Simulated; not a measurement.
## MoSe2 (R3m), axial (c/a) deformation path

Computed with DFT PBE+D3(BJ), scalar-relativistic, plane waves, PAW. Cutoff 420 eV, Γ-centred 12×12×12 k-points, Gaussian smearing of 0.05 eV. No spin polarisation. Energies are free energies at this smearing, counted from the undisturbed cell; pressure is positive in compression.

The undisturbed cell (as given, not relaxed at this level; it stands at 3.9 GPa; this form isn't the usual structure):

```
Mo Se
1.0
     1.64600    0.95032    6.46400
    -1.64600    0.95032    6.46400
     0.00000   -1.90064    6.46400
Mo Se
1 2
Direct
  0.66670 0.66670 0.66670
  0.25037 0.25037 0.25037
  0.41670 0.41670 0.41670
```

At fixed volume and fractional coordinates, lengths along (0.000, 0.000, 1.000) are scaled against those across it; ρ is that ratio over its starting value.

```tsv
ρ	ΔE (meV/atom)	gap on the mesh (eV)
0.800	332.1	0.00
0.850	204.4	0.00
0.920	75.3	0.00
0.960	27.3	0.38
1.000	0.0	0.87
1.050	-7.2	1.10
1.100	12.8	1.09
1.200	124.7	0.64
1.300	318.1	0.00
```

Where the gap reads zero the k-mesh, chosen for the insulator, is on the coarse side.

Cost: 9 runs of about 2.3 core-minutes in all, on Intel Xeon 6975P-C (Granite Rapids) (shared hosts).